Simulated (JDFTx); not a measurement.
# CaF2 (Fluorite) (Fm-3m) in JDFTx: reference runs

Aim: a first look at CaF2 (Fluorite) with PBE, on the cell as given and on a disturbed one, and energy against volume gives the equilibrium volume and stiffness.

All numbers are computed with JDFTx 1.7.0 (patched build); they aren't measurements. Logs are shortened: lines on timing, memory, paths and dates and some standing lists are left out, and cuts for length are marked. The log counts tension as positive stress, the text compression.

## (1) Starting point

Symmetry: Fm-3m, No. 225, cubic system. The conventional cell has a = 5.462 Å, b = 5.462 Å, c = 5.462 Å, α = 90.00°, β = 90.00°, γ = 90.00°. Ca (site symmetry m-3m) has 8 F at 2.37 Å as nearest neighbours. F (site symmetry -43m) has 4 Ca at 2.37 Å as nearest neighbours.

## (2) Single point, PBE

The input, CaF2.in:

```
lattice \
    0.0000000000     5.1608420464     5.1608420464 \
    5.1608420464     0.0000000000     5.1608420464 \
    5.1608420464     5.1608420464     0.0000000000
coords-type Lattice
ion Ca     0.0000000000     0.0000000000     0.0000000000 1
ion F      0.7500000000     0.7500000000     0.7500000000 1
ion F      0.2500000000     0.2500000000     0.2500000000 1

ion-species pseudo/Ca.upf
ion-species pseudo/F.upf
elec-cutoff 42 336
elec-ex-corr gga-PBE
kpoint-folding 8 8 8
elec-smearing Fermi 0.0018374661
elec-n-bands 18
electronic-SCF nIterations 100 energyDiffThreshold 1e-09
electronic-minimize nIterations 30 energyDiffThreshold 1e-7
converge-empty-states yes
forces-output-coords Cartesian

dump-name run.$VAR
dump End Ecomponents EigStats BandEigs Kpoints Forces Stress ElecDensity Dtot KEdensity
```

Potentials or basis: PseudoDojo-SR-PBE-0.5-standard.

Started as:

```sh
$ jdftx -c 1 -i CaF2.in -o CaF2.out
```

What it wrote:

```text
*************** JDFTx 1.7.0 (patched build) ***************

Input parsed successfully to the following command list (including defaults):

basis kpoint-dependent
converge-empty-states yes
coords-type Lattice
core-overlap-check vector
coulomb-interaction Periodic
davidson-band-ratio 1.1
dump End Forces ElecDensity KEdensity Dtot BandEigs EigStats Ecomponents Stress Kpoints
dump-name run.$VAR
elec-cutoff 42 336
elec-eigen-algo Davidson
elec-ex-corr gga-PBE
elec-n-bands 18 1
elec-smearing Fermi 0.00183747
electronic-minimize  \
	dirUpdateScheme      FletcherReeves \
	linminMethod         DirUpdateRecommended \
	nIterations          30 \
	history              15 \
	knormThreshold       0 \
	maxThreshold         no \
	energyDiffThreshold  1e-07 \
	nEnergyDiff          2 \
	convergeAll          no \
	alphaTstart          1 \
	alphaTmin            1e-10 \
	updateTestStepSize   yes \
	alphaTreduceFactor   0.1 \
	alphaTincreaseFactor 3 \
	nAlphaAdjustMax      3 \
	wolfeEnergy          0.0001 \
	wolfeGradient        0.9 \
	abortOnFailedStep    no \
	fdTest               no
electronic-scf  \
	nIterations	100 \
	energyDiffThreshold	1e-09 \
	residualThreshold	1e-07 \
	mixFraction	0.5 \
	qMetric	0.8 \
	history	10 \
	nEigSteps	2 \
	eigDiffThreshold	1e-08 \
	mixedVariable	Density \
	qKerker	0.8 \
	qKappa	-1 \
	verbose	no \
	mixFractionMag	1.5
exchange-regularization WignerSeitzTruncated
fluid None
fluid-ex-corr lda-TF lda-PZ
fluid-gummel-loop 10 1.000000e-05
fluid-minimize  \
	dirUpdateScheme      PolakRibiere \
	linminMethod         DirUpdateRecommended \
	nIterations          100 \
	history              15 \
	knormThreshold       0 \
	maxThreshold         no \
	energyDiffThreshold  0 \
	nEnergyDiff          2 \
	convergeAll          no \
	alphaTstart          1 \
	alphaTmin            1e-10 \
	updateTestStepSize   yes \
	alphaTreduceFactor   0.1 \
	alphaTincreaseFactor 3 \
	nAlphaAdjustMax      3 \
	wolfeEnergy          0.0001 \
	wolfeGradient        0.9 \
	abortOnFailedStep    no \
	fdTest               no
fluid-solvent H2O 55.338 ScalarEOS \
	epsBulk 78.4 \
	pMol 0.92466 \
	epsInf 1.77 \
	Pvap 1.06736e-10 \
	sigmaBulk 4.62e-05 \
	Rvdw 2.61727 \
	Res 1.42 \
	tauNuc 343133 \
	poleEl 15 7 1
forces-output-coords Cartesian
ion Ca   0.000000000000000   0.000000000000000   0.000000000000000 1
ion F   0.750000000000000   0.750000000000000   0.750000000000000 1
ion F   0.250000000000000   0.250000000000000   0.250000000000000 1
ion-species pseudo/Ca.upf
ion-species pseudo/F.upf
ion-width 0
ionic-minimize  \
	dirUpdateScheme      L-BFGS \
	linminMethod         DirUpdateRecommended \
	nIterations          0 \
	history              15 \
	knormThreshold       0.0001 \
	maxThreshold         no \
	energyDiffThreshold  1e-06 \
	nEnergyDiff          2 \
	convergeAll          no \
	alphaTstart          1 \
	alphaTmin            1e-10 \
	updateTestStepSize   yes \
	alphaTreduceFactor   0.1 \
	alphaTincreaseFactor 3 \
	nAlphaAdjustMax      3 \
	wolfeEnergy          0.0001 \
	wolfeGradient        0.9 \
	abortOnFailedStep    no \
	fdTest               no
kpoint   0.000000000000   0.000000000000   0.000000000000  1.00000000000000
kpoint-folding 8 8 8
latt-move-scale 1 1 1
latt-scale 1 1 1
lattice  \
	   0.000000000000000    5.160842046400000    5.160842046400000  \
	   5.160842046400000    0.000000000000000    5.160842046400000  \
	   5.160842046400000    5.160842046400000    0.000000000000000
lattice-minimize  \
	dirUpdateScheme      L-BFGS \
	linminMethod         DirUpdateRecommended \
	nIterations          0 \
	history              15 \
	knormThreshold       0 \
	maxThreshold         no \
	energyDiffThreshold  1e-06 \
	nEnergyDiff          2 \
	convergeAll          no \
	alphaTstart          1 \
	alphaTmin            1e-10 \
	updateTestStepSize   yes \
	alphaTreduceFactor   0.1 \
	alphaTincreaseFactor 3 \
	nAlphaAdjustMax      3 \
	wolfeEnergy          0.0001 \
	wolfeGradient        0.9 \
	abortOnFailedStep    no \
	fdTest               no
lcao-params -1 1e-06 0.00183747
pcm-variant GLSSA13
perturb-minimize  \
	nIterations            0 \
	algorithm              MINRES \
	residualTol            0.0001 \
	residualDiffThreshold  0.0001 \
	CGBypass               no \
	recomputeResidual      no
spintype no-spin
subspace-rotation-factor 1 yes
symmetries automatic
symmetry-threshold 0.0001

---------- Setting up symmetries ----------

Found 48 point-group symmetries of the bravais lattice
Found 48 space-group symmetries with basis
Applied RMS atom displacement 0 bohrs to make symmetries exact.

---------- Initializing the Grid ----------
R =
[            0      5.16084      5.16084  ]
[      5.16084            0      5.16084  ]
[      5.16084      5.16084            0  ]
unit cell volume = 274.911
G =
[  -0.608736   0.608736   0.608736  ]
[   0.608736  -0.608736   0.608736  ]
[   0.608736   0.608736  -0.608736  ]
Minimum fftbox size, Smin = [  64  64  64  ]
Chosen fftbox size, S = [  64  64  64  ]

---------- Initializing tighter grid for wavefunction operations ----------
R =
[            0      5.16084      5.16084  ]
[      5.16084            0      5.16084  ]
[      5.16084      5.16084            0  ]
unit cell volume = 274.911
G =
[  -0.608736   0.608736   0.608736  ]
[   0.608736  -0.608736   0.608736  ]
[   0.608736   0.608736  -0.608736  ]
Minimum fftbox size, Smin = [  44  44  44  ]
Chosen fftbox size, S = [  48  48  48  ]

---------- Exchange Correlation functional ----------
Initalized PBE GGA exchange.
Initalized PBE GGA correlation.

---------- Setting up pseudopotentials ----------
Width of ionic core gaussian charges (only for fluid interactions / plotting) set to 0

Reading pseudopotential file 'pseudo/Ca.upf':
  'Ca' pseudopotential, 'PBE' functional
  Generated using ONCVPSP code by D. R. Hamann
  10 valence electrons, 3 orbitals, 6 projectors, 1001 radial grid points, with lMax = 2
    3S    l: 0   occupation:  2.0   eigenvalue: -1.730591
    3P    l: 1   occupation:  6.0   eigenvalue: -1.029278
    4S    l: 0   occupation:  2.0   eigenvalue: -0.138412
  Core radius for overlap checks: 1.78 bohrs.

Reading pseudopotential file 'pseudo/F.upf':
  'F' pseudopotential, 'PBE' functional
  Generated using ONCVPSP code by D. R. Hamann
  7 valence electrons, 2 orbitals, 5 projectors, 832 radial grid points, with lMax = 2
    2S    l: 0   occupation:  2.0   eigenvalue: -1.098789
    2P    l: 1   occupation:  5.0   eigenvalue: -0.408344
  Core radius for overlap checks: 1.56 bohrs.

Initialized 2 species with 3 total atoms.

Folded 1 k-points by 8x8x8 to 512 k-points.

---------- Setting up k-points, bands, fillings ----------
Reduced to 29 k-points under symmetry.
Computing the number of bands and number of electrons
Calculating initial fillings.
nElectrons:  24.000000   nBands: 18   nStates: 29

----- Setting up reduced wavefunction bases (one per k-point) -----
average nbasis = 3575.908 , ideal nbasis = 3574.042

---------- Setting up ewald sum ----------
Optimum gaussian width for ewald sums = 2.190799 bohr.
Real space sum over 1331 unit cells with max indices [  5  5  5  ]
Reciprocal space sum over 3375 terms with max indices [  7  7  7  ]

---------- Allocating electronic variables ----------
Initializing wave functions:  linear combination of atomic orbitals
Note: number of bands (18) exceeds available atomic orbitals (13)
Ca pseudo-atom occupations:   s ( 2 2 )  p ( 6 )
F pseudo-atom occupations:   s ( 2 )  p ( 5 )
	FillingsUpdate:  mu: +0.396916451  nElectrons: 24.000000
LCAOMinimize: Iter:   0  F: -85.0068127239460694  |grad|_K:  5.461e-03  alpha:  1.000e+00
	FillingsUpdate:  mu: +0.300000000  nElectrons: 24.000000
LCAOMinimize: Iter:   1  F: -85.0954889789088043  |grad|_K:  8.034e-04  alpha:  4.881e-01  linmin: -3.028e-01  cgtest:  8.491e-01
LCAOMinimize: Encountered beta<0, resetting CG.
	FillingsUpdate:  mu: +0.300000000  nElectrons: 24.000000
LCAOMinimize: Iter:   2  F: -85.0970768164150968  |grad|_K:  2.037e-05  alpha:  5.250e-01  linmin:  2.766e-01  cgtest: -7.959e-01
	FillingsUpdate:  mu: +0.300000000  nElectrons: 24.000000
LCAOMinimize: Iter:   3  F: -85.0970774076808851  |grad|_K:  1.754e-05  alpha:  9.089e-01  linmin:  2.424e-04  cgtest:  8.359e-01
	FillingsUpdate:  mu: +0.300000000  nElectrons: 24.000000
LCAOMinimize: Iter:   4  F: -85.0970781449347839  |grad|_K:  3.465e-07  alpha:  5.102e-01  linmin:  3.026e-03  cgtest: -2.041e-02
LCAOMinimize: Converged (|Delta F|<1.000000e-06 for 2 iters).

-------- Electronic minimization -----------
Will mix electronic density at each iteration.
	FillingsUpdate:  mu: +0.300000000  nElectrons: 24.000000
	FillingsUpdate:  mu: +0.300000000  nElectrons: 24.000000
SCF: Cycle:  0   F: -85.138438017840116   dF: -4.136e-02   |Residual|: 2.856e-01   |deigs|: 1.454e-01
	FillingsUpdate:  mu: +0.300000000  nElectrons: 24.000000
SCF: Cycle:  1   F: -85.208111073515369   dF: -6.967e-02   |Residual|: 2.417e-02   |deigs|: 5.915e-02
	FillingsUpdate:  mu: +0.300000000  nElectrons: 24.000000
SCF: Cycle:  2   F: -85.209777437908599   dF: -1.666e-03   |Residual|: 1.610e-02   |deigs|: 1.380e-02
	FillingsUpdate:  mu: +0.300000000  nElectrons: 24.000000
SCF: Cycle:  3   F: -85.210151097187691   dF: -3.737e-04   |Residual|: 5.010e-03   |deigs|: 8.385e-03
	FillingsUpdate:  mu: +0.300000000  nElectrons: 24.000000
SCF: Cycle:  4   F: -85.210218197551384   dF: -6.710e-05   |Residual|: 3.205e-03   |deigs|: 5.672e-03
	FillingsUpdate:  mu: +0.300000000  nElectrons: 24.000000
SCF: Cycle:  5   F: -85.210235869020877   dF: -1.767e-05   |Residual|: 5.949e-04   |deigs|: 3.576e-03
	FillingsUpdate:  mu: +0.300000000  nElectrons: 24.000000
SCF: Cycle:  6   F: -85.210239949543734   dF: -4.081e-06   |Residual|: 3.596e-04   |deigs|: 1.566e-03
	FillingsUpdate:  mu: +0.300000000  nElectrons: 24.000000
SCF: Cycle:  7   F: -85.210241672786950   dF: -1.723e-06   |Residual|: 1.328e-04   |deigs|: 1.974e-03
	FillingsUpdate:  mu: +0.300000000  nElectrons: 24.000000
SCF: Cycle:  8   F: -85.210242225539361   dF: -5.528e-07   |Residual|: 2.309e-05   |deigs|: 1.902e-03
	FillingsUpdate:  mu: +0.300000000  nElectrons: 24.000000
SCF: Cycle:  9   F: -85.210242465809955   dF: -2.403e-07   |Residual|: 3.187e-05   |deigs|: 2.600e-03
	FillingsUpdate:  mu: +0.300000000  nElectrons: 24.000000
SCF: Cycle: 10   F: -85.210242543156596   dF: -7.735e-08   |Residual|: 4.415e-05   |deigs|: 2.067e-03
	FillingsUpdate:  mu: +0.300000000  nElectrons: 24.000000
SCF: Cycle: 11   F: -85.210242563519259   dF: -2.036e-08   |Residual|: 1.004e-04   |deigs|: 1.657e-03
	FillingsUpdate:  mu: +0.300000000  nElectrons: 24.000000
SCF: Cycle: 12   F: -85.210242573010390   dF: -9.491e-09   |Residual|: 8.466e-05   |deigs|: 1.812e-03
	FillingsUpdate:  mu: +0.300000000  nElectrons: 24.000000
SCF: Cycle: 13   F: -85.210242575273611   dF: -2.263e-09   |Residual|: 7.647e-05   |deigs|: 9.379e-04
	FillingsUpdate:  mu: +0.300000000  nElectrons: 24.000000
SCF: Cycle: 14   F: -85.210242576387259   dF: -1.114e-09   |Residual|: 6.790e-05   |deigs|: 8.100e-04
	FillingsUpdate:  mu: +0.300000000  nElectrons: 24.000000
SCF: Cycle: 15   F: -85.210242577058978   dF: -6.717e-10   |Residual|: 5.869e-05   |deigs|: 4.079e-04
	FillingsUpdate:  mu: +0.300000000  nElectrons: 24.000000
SCF: Cycle: 16   F: -85.210242577460164   dF: -4.012e-10   |Residual|: 5.179e-05   |deigs|: 1.808e-04
SCF: Converged (|Delta E|<1.000000e-09 for 2 iters).

Setting wave functions to eigenvectors of Hamiltonian
Converging empty states (this may take a while):
EmptyStates: None of the convergence criteria satisfied.
|deigs|: 1.222e-03

# Stress tensor in Cartesian coordinates [Eh/a0^3]:
[ -6.25384e-05            0            0  ]
[            0 -6.25384e-05            0  ]
[            0            0 -6.25384e-05  ]

# Ionic positions in lattice coordinates:
ion Ca   0.000000000000000   0.000000000000000   0.000000000000000 1
ion F   0.750000000000000   0.750000000000000   0.750000000000000 1
ion F   0.250000000000000   0.250000000000000   0.250000000000000 1

# Forces in Cartesian coordinates:
force Ca   0.000000000000000  -0.000000000000000   0.000000000000000 1
force F  -0.000000000000000   0.000000000000000  -0.000000000000000 1
force F   0.000000000000000  -0.000000000000000   0.000000000000000 1

# Energy components:
   Eewald =      -60.0259886786198891
       EH =       22.4581640037232511
     Eloc =      -76.0474700005269995
      Enl =       -1.9038110737135039
      Exc =      -18.5397569135700166
 Exc_core =        3.0752791381679443
       KE =       45.7733409470790349
-------------------------------------
     Etot =      -85.2102425774601642

IonicMinimize: Iter:   0  F: -85.210242577460164  |grad|_K:  2.096e-36
IonicMinimize: Converged (|grad|_K<1.000000e-04).

#--- Lowdin population analysis ---
# oxidation-state Ca +1.729
# oxidation-state F -0.766 -0.766

Dumping 'run.eigStats' ...
	eMin: -1.199321 at state 0 ( [ +0.000000 +0.000000 +0.000000 ] spin 0 )
	HOMO: +0.124855 at state 20 ( [ +0.000000 +0.500000 +0.500000 ] spin 0 )
	mu  : +0.300000
	LUMO: +0.394266 at state 0 ( [ +0.000000 +0.000000 +0.000000 ] spin 0 )
	eMax: +0.666218 at state 28 ( [ +0.250000 +0.500000 -0.250000 ] spin 0 )
	HOMO-LUMO gap: +0.269411
	Optical gap  : +0.278743 at state 0 ( [ +0.000000 +0.000000 +0.000000 ] spin 0 )
WARNING: the last solve of the electrons (or of bands or displaced states from it) ended unconverged.
Done!
[note: mu as printed may lie anywhere between the filled and the empty levels]
```

Wall time 2.3 min (1 thread of Arm Neoverse V2, shared host); peak memory 0.16 GiB.

Results:

- Free energy: -2318.6888 eV
- Pressure: 1.8 GPa
- Band gap on the k mesh: 7.33 eV, indirect (least direct gap 7.58 eV)
- Loewdin charges: Ca +1.73; F -0.77 e

Levels at points of the mesh, in eV from the valence-band top:
```tsv
k point	band 8	band 9	band 10	band 11	band 12	band 13	band 14	band 15	band 16	band 17
(0.00, 0.00, 0.00)	-2.09	-2.09	-0.25	-0.25	-0.25	7.33	9.19	9.19	11.23	11.23
(0.00, 0.00, 0.50)	-1.50	-1.28	-1.23	-0.83	-0.83	9.40	9.40	9.77	10.77	10.96
(0.00, 0.50, 0.50)	-1.64	-1.64	-0.36	-0.36	0.00	8.14	9.54	10.10	10.88	10.88
```

Caveat: the atomic charges don't sum to the cell's charge; the empty levels aren't tightly converged.

## (3) Single point, PBE (atoms moved at random, drawn with an rms of 0.05 Å)

Edit CaF2.in of step 2 so:

```diff
@@ -5,5 +5,5 @@
 coords-type Lattice
-ion Ca     0.0000000000     0.0000000000     0.0000000000 1
-ion F      0.7500000000     0.7500000000     0.7500000000 1
-ion F      0.2500000000     0.2500000000     0.2500000000 1
+ion Ca     0.0183600000    -0.0073850000    -0.0106090000 1
+ion F      0.7429940000     0.7543250000     0.7580690000 1
+ion F      0.2524690000     0.2397480000     0.2418440000 1
 
@@ -22,2 +22,2 @@
 dump-name run.$VAR
-dump End Ecomponents EigStats BandEigs Kpoints Forces Stress ElecDensity Dtot KEdensity
+dump End Ecomponents EigStats BandEigs Kpoints Forces Stress
```

Potentials or basis: PseudoDojo-SR-PBE-0.5-standard.

Started as:

```sh
$ jdftx -c 1 -i CaF2.in -o CaF2.out
```

Wall time 18 min (1 thread of Arm Neoverse V2, shared host); peak memory 0.93 GiB.

The run converged. Its results:

- Free energy: -2318.6653 eV
- Pressure: 2.2 GPa
- Largest force: 0.401 eV/Å
- Band gap on the k mesh: 7.30 eV, indirect (least direct gap 7.56 eV)
- Loewdin charges: Ca +1.73; F -0.77 e

Forces on the atoms (eV/Å):
```
Ca   0.166 -0.151 -0.209
F   -0.395  0.025  0.063
F    0.229  0.126  0.146
```

Stress tensor (GPa, compression positive):
```
2.31 0.04 0.04
0.04 2.14 0.92
0.04 0.92 2.11
```

Levels at points of the mesh, in eV from the valence-band top:
| k point | band 9 | band 10 | band 11 | band 12 | band 13 | band 14 | band 15 | band 16 |
| --- | --- | --- | --- | --- | --- | --- | --- | --- |
| (0.00, 0.00, 0.00) | -2.06 | -0.29 | -0.26 | -0.26 | 7.30 | 9.19 | 9.19 | 11.11 |
| (0.00, 0.00, 0.50) | -1.27 | -1.24 | -0.85 | -0.73 | 9.34 | 9.46 | 9.80 | 10.78 |
| (0.00, 0.50, 0.00) | -1.26 | -1.24 | -0.86 | -0.73 | 9.33 | 9.46 | 9.81 | 10.76 |
| (0.00, 0.50, 0.50) | -1.63 | -0.44 | -0.32 | 0.00 | 8.12 | 9.55 | 10.09 | 10.75 |
| (0.50, 0.00, 0.00) | -1.27 | -1.23 | -0.93 | -0.80 | 9.32 | 9.47 | 9.65 | 10.80 |
| (0.50, 0.00, 0.50) | -1.64 | -0.39 | -0.36 | -0.01 | 8.14 | 9.53 | 10.09 | 10.85 |
| (0.50, 0.50, 0.00) | -1.64 | -0.39 | -0.36 | -0.01 | 8.15 | 9.54 | 10.09 | 10.85 |
| (0.50, 0.50, 0.50) | -1.31 | -1.19 | -0.95 | -0.86 | 9.33 | 9.45 | 9.66 | 10.73 |

Caveat: the atomic charges don't sum to the cell's charge. A k mesh can miss the band edges.

## (4) Equation of state, PBE, 12.76 Å³/atom (volume scaled by 0.94)

The input, CaF2.in:

```
lattice \
    0.0000000000     5.0554891779     5.0554891779 \
    5.0554891779     0.0000000000     5.0554891779 \
    5.0554891779     5.0554891779     0.0000000000
coords-type Lattice
ion Ca     0.0000000000     0.0000000000     0.0000000000 1
ion F      0.7500000000     0.7500000000     0.7500000000 1
ion F      0.2500000000     0.2500000000     0.2500000000 1

ion-species pseudo/Ca.upf
ion-species pseudo/F.upf
elec-cutoff 42 336
elec-ex-corr gga-PBE
kpoint-folding 8 8 8
elec-smearing Fermi 0.0018374661
elec-n-bands 18
electronic-SCF nIterations 100 energyDiffThreshold 1e-09
electronic-minimize nIterations 30 energyDiffThreshold 1e-7
forces-output-coords Cartesian

dump-name run.$VAR
dump End Ecomponents EigStats BandEigs Kpoints Forces Stress
```

Started as:

```sh
$ jdftx -c 1 -i CaF2.in -o CaF2.out
```

Wall time 2 min (1 thread of Arm Neoverse V2, shared host); peak memory 0.15 GiB.

It converged, with:

```
Free energy            : -2318.6159 eV
Pressure               : 8.0 GPa
Band gap on the k mesh : 7.71 eV, indirect (least direct gap 7.98 eV)
Loewdin charges        : Ca +1.73; F -0.76 e
```

## (5) Equation of state, PBE, 13.04 Å³/atom (volume scaled by 0.96)

Edit CaF2.in of step 4 so:

```diff
@@ -1,5 +1,5 @@
 lattice \
-    0.0000000000     5.0554891779     5.0554891779 \
-    5.0554891779     0.0000000000     5.0554891779 \
-    5.0554891779     5.0554891779     0.0000000000
+    0.0000000000     5.0910923874     5.0910923874 \
+    5.0910923874     0.0000000000     5.0910923874 \
+    5.0910923874     5.0910923874     0.0000000000
 coords-type Lattice
```

Started as:

```sh
$ jdftx -c 1 -i CaF2.in -o CaF2.out
```

Run time: 2 min. Hardware: 1 thread of Arm Neoverse V2, shared host; peak memory 0.15 GiB.

Results (log left out):

* Free energy: -2318.6508 eV
* Pressure: 5.7 GPa
* Band gap on the k mesh: 7.58 eV, indirect (least direct gap 7.84 eV)
* Loewdin charges: Ca +1.73; F -0.77 e

(Part 1 of 2 ends here.)
